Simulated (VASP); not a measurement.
Set up this calculation in VASP 6.6.1, as the native input.

```yaml
Task: single point
Functional: PBE
Potentials_or_basis: VASP PAW PBE potentials, release 64 (Sn_d, Sb)
Cutoff: 520 eV
k_mesh: 1 × 1 × 13
Occupations: gaussian, width 0.05 eV
Spin: collinear spin, typed start
Starting_moments: "[0.5, 0.5] μB"
Dipole_correction: no
Further_INCAR_settings: ALGO = Normal; EDIFF = 1e-06; NBANDS = 20
```

The structure of SnSb lies in POSCAR:

```
SnSb
1.0
   10.3000000000      0.0000000000      0.0000000000
    0.0000000000      9.3000000000      0.0000000000
    0.0000000000      0.0000000000      5.0141643411
Sn Sb
1 1
Direct
    0.4391484910      0.5000000000      0.0000000000
    0.5608515090      0.5000000000      0.5000000000
```

These files were run (other wordings do the same):

INCAR

```
PREC = Accurate
ENCUT = 520
EDIFF = 1E-6
ISMEAR = 0
SIGMA = 0.05
LREAL = F
LASPH = T
NELM = 150
ALGO = Normal
ISIF = 2
LWAVE = F
LCHARG = F
ISPIN = 2
MAGMOM = 0.5 0.5
LORBIT = 11
GGA = PE
NBANDS = 20
```

KPOINTS

```
regular mesh
0
Gamma
  1 1 13
```

Potentials or basis: VASP PAW PBE potentials, release 64 (Sn_d, Sb).

Command:

```bash
$ cat potpaw_PBE.64/Sn_d/POTCAR potpaw_PBE.64/Sb/POTCAR > POTCAR
$ mpirun -np 1 vasp_std > vasp.out
```

It gave:

```json
{
 "Largest force": "0.409 eV/Å",
 "Band gap on the k mesh": "none (metal or under the smearing width)",
 "Net moment": "0.00 μB per cell",
 "Valence electrons inside the program's atomic spheres": "Sn 12.13; Sb 2.39"
}
```

Wall time 3.4 min on 1 thread of Intel(R) Xeon(R) Platinum 8488C (Sapphire Rapids) (shared host), peak memory 0.68 GiB.
